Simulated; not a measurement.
ZrTiN2:

```
Zr Ti N
1.0
     1.57391    0.90870    5.11815
    -1.57391    0.90870    5.11815
     0.00000   -1.81740    5.11815
Zr Ti N
1 1 2
Direct
  0.50000 0.50000 0.50000
  0.00000 0.00000 0.00000
  0.25633 0.25633 0.25633
  0.74367 0.74367 0.74367
```

The cell comes from a database or a generator and needn't be the stable form of this composition.

Base run:

- Program: an electronic-structure code
- Functional: PBEsol
- Potentials or basis: all-electron LAPW, scalar-relativistic
- Cutoff: 302 eV (chosen from the basis error)
- Basis error allowed: 0.002 eV/atom
- k mesh: 10 × 10 × 10
- Occupations: fermi-dirac, width 0.05 eV
- Spin: no spin polarisation
- Hubbard terms: Ti d U = 2 eV, Zr d U = 2 eV

Its results: band gap on the k mesh none (metal or under the smearing width); pressure -7.8 GPa; largest force 0.203 eV/Å.

Task: After a change of settings the same cell gave: band gap on the k mesh none (metal or under the smearing width); pressure 2.3 GPa; largest force 0.760 eV/Å. Which change was it?
A. hubbard terms from Ti d U = 2 eV, Zr d U = 2 eV to Ti d U = 6 eV, Zr d U = 6 eV
B. hubbard terms from Ti d U = 2 eV, Zr d U = 2 eV to none
C. hubbard terms from Ti d U = 2 eV, Zr d U = 2 eV to Ti d U = 4 eV, Zr d U = 4 eV

Result: A.

Caveats: U is the effective U less J, on atomic orbitals that reach past the spheres; U without spin polarisation on a metal has little footing; the density of states is complete only up to the lowest level of the last band computed.

Cost: 5 timed runs behind this (inputs of 4 atoms) needed 35 s to 4.6 min of wall time each (median 45 s), on 2 threads of Arm Neoverse V2. Launch command: `dft run input.yaml --threads 2 --pin off --max-ram 8192MiB --backend cpu --events-out ev --progress --plain --runs-dir out`. The hosts were shared with other jobs. The program was a development build.
